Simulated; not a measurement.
# PdPt: the effect of functional

Crystal: PdPt.

```
Pt Pd
1.0
     1.40161    0.80922    4.62038
    -1.40161    0.80922    4.62038
     0.00000   -1.61844    4.62038
Pt Pd
1 1
Direct
  0.50000 0.50000 0.50000
  0.00000 0.00000 0.00000
```

The cell comes from a database or a generator and needn't be the stable form of this composition.

The cell isn't the ideal one: volume scaled by 1.04.

Alike in all runs:

```yaml
Program: an electronic-structure code
Task: single point
Potentials_or_basis: built-in PAW
k_mesh: 11 × 11 × 11
Occupations: fermi-dirac, width 0.05 eV
Spin: no spin polarisation
```

```csv
functional,cutoff,pressure (GPa)
LDA,420 eV (not typed: the program's choice for these potentials),-18.4
PBEsol,420 eV (not typed: the program's choice for these potentials),-13.3
r2SCAN,500 eV (not typed: the program's choice for these potentials),?
```

Problem. What does the run with functional r2SCAN give?

Solution. Pressure -8.8 GPa.

Caveats: the PAW data sets come from PBE, with cores solved anew for the run's functional, which leaves a small shift of forces and pressure.

Runs at the PBE level aren't shown here.

Wall times with 2 atoms in the input: PBEsol single point, 4 s; LDA single point, 5.8 s; r2SCAN single point, 12 s. They ran on one thread of Intel Xeon at 2.3 GHz. The times give a sense of scale, and aren't a controlled comparison. The hosts were shared with other jobs. The program was a development build.
